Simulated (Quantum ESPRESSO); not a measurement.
The system is MoW.

```
W Mo
1.0
     1.57928   -2.23430    0.00000
     1.57928    2.23430    0.00000
     0.00000    0.00000    4.48659
W Mo
1 1
Direct
  0.50000 0.50000 0.50000
  0.00000 0.00000 0.00000
```

The cell comes from a database or a generator and needn't be the stable form of this composition.

| Quantity | Value |
| --- | --- |
| Program | Quantum ESPRESSO 7.5 |
| Task | relaxation of cell and atoms |
| Functional | PBEsol |
| Potentials or basis | GBRV 1.5 PBEsol |
| Cutoff | 762 eV |
| Density cutoff | 6095 eV |
| k mesh | 8 × 8 × 5 |
| Occupations | fermi-dirac, width 0.05 eV |
| Spin | no spin polarisation |

At the start: pressure -5.6 GPa; volume 15.83 Å³/atom.

Question: Where does the relaxation end?

Answer: Over 5 steps the energy falls by 6.6 meV/atom and the volume is 15.52 Å³/atom (-2.0 %); space group Cmmm (No. 65, to 0.05 Å).

The path:
```tsv
step	energy change (eV)	largest force (eV/Å)	pressure (GPa)	volume (Å³)
1	0.0000	0.0000	-5.61	31.66
2	-0.0098	0.0000	-2.23	31.29
3	-0.0121	0.0000	0.26	31.03
4	-0.0125	0.0000	0.35	31.02
5	-0.0131	0.0000	0.14	31.04
```

Final structure:
```xyz
2
Lattice="1.5713 -2.2342 0.0000 1.5713 2.2342 0.0000 0.0000 0.0000 4.4209" Properties=species:S:1:pos:R:3 pbc="T T T"
W     1.5713    0.0000    2.2105
Mo    0.0000    0.0000    0.0000
```

Timing: the PBEsol cell relaxation behind this (2 atoms in its input) took 78 s of wall time on 2 MPI ranks of Arm Neoverse V2. The host was shared with other jobs, which can slow a run.
